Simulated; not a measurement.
CuNi:

```
Cu Ni
1.0
     1.23899    0.71533    4.07152
    -1.23899    0.71533    4.07152
     0.00000   -1.43066    4.07152
Cu Ni
1 1
Direct
  0.00000 0.00000 0.00000
  0.50000 0.50000 0.50000
```

The cell comes from a database or a generator and needn't be the stable form of this composition.

```yaml
Program: an electronic-structure code
Task: single point
Functional: PBE
Potentials_or_basis: built-in PAW
Cutoff: "420 eV (not typed: the program's choice for these potentials)"
k_mesh: 12 × 12 × 12
Occupations: fermi-dirac, width 0.05 eV
Spin: collinear spin, ferromagnetic start
Starting_moments: "[0.6, 1.0] μB"
```

On this cell: pressure 8.4 GPa; largest force under 0.003 eV/Å; net moment 0.00 μB per cell; band gap on the k mesh none (metal or under the smearing width).

The same run follows on a disturbed copy (atoms moved at random, drawn with an rms of 0.05 Å):

```
Cu Ni
1.0
     1.23899    0.71533    4.07152
    -1.23899    0.71533    4.07152
     0.00000   -1.43066    4.07152
Cu Ni
1 1
Direct
  0.02758 0.99461 0.99062
  0.48081 0.51947 0.49737
```

Problem. What does the disturbed cell give?

Solution. The energy (extrapolated to zero smearing) moves by +14.8 meV/atom; pressure 9.2 GPa; largest force 0.689 eV/Å; net moment 0.00 μB per cell; band gap on the k mesh none (metal or under the smearing width).

Forces in eV/Å, atoms in the order of the input:
```
Cu  -0.195 -0.052 -0.659
Ni   0.195  0.052  0.659
```

Stress tensor (GPa, compression positive):
```
 8.44 -0.39  0.31
-0.39  8.73 -0.16
 0.31 -0.16 10.28
```

Caveats: the starting moments weren't kept.

Cost: of two timed runs behind this (PBE single point; inputs of 2 atoms), the shorter took 28 s of wall time and the longer 3.5 min, on 2 threads of Arm Neoverse V1. Launch command: `dft run input.yaml --threads 2 --pin off --max-ram 5120MiB --backend cpu --events-out ev --progress --plain --runs-dir out`. The hosts were shared, and the program was a development build.
